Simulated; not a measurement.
## ZrCo$_{3}$B$_{2}$: a fit and a missing row

ZrCo$_{3}$B$_{2}$, P6/mmm, a = 4.849 Å, c = 3.049 Å. The structure is a COD entry; whether it is the stable form wasn't checked. The program: PBE, PAW, 420 eV, Γ-centred 9×9×12 mesh on 6 atoms, Gaussian smearing 0.10 eV; no spin polarisation. Shape and atoms are relaxed at each volume; pressure is positive in compression.

```tsv
V (Å³/atom)	P (GPa)
9.104	41.22
9.414	28.38
9.725	17.40
10.035	8.01
10.346	0.00
10.656	-6.85
10.966	?
11.380	-19.18
```

Task: Take V0 = 10.346 Å³/atom, fit the third-order Birch–Murnaghan form to the other rows, and predict the missing pressure.

Result: With the Eulerian strain f = ½[(V0/V)^(2/3) − 1] and y = P/[3f(1 + 2f)^(5/2)], the form is the line y = B0 + 1.5 B0 (B0′ − 4) f. Rows (f, y): 0.04450, 249.5; 0.03248, 248.9; 0.02107, 248.3; 0.01028, 246.8; -0.00974, 246.2; -0.03077, 243.5. Means f = 0.01130, y = 247.20; Σ(Δf)² = 0.003860, ΣΔfΔy = 0.3002; the slope is their ratio. y = 246.3 + 77.78 f GPa, so B0 = 246.3 GPa and B0′ = 4 + 2 × (77.78)/(3 × 246.3) = 4.21. At V = 10.966, f = -0.01903, y = 244.82 and P = -12.68 GPa. The run gave -12.70 GPa, so the fit is 0.02 GPa too high, within the rms miss on the fitted rows (0.03 GPa).

Wall time of the runs with 6 atoms in the input, where recorded: PBE fixed-volume relaxation (7 runs), 29 to 50 s each; PBE cell relaxation, 77 s. They ran on one thread (processor not recorded). Each time covers all that its run computed. The program was a development build.
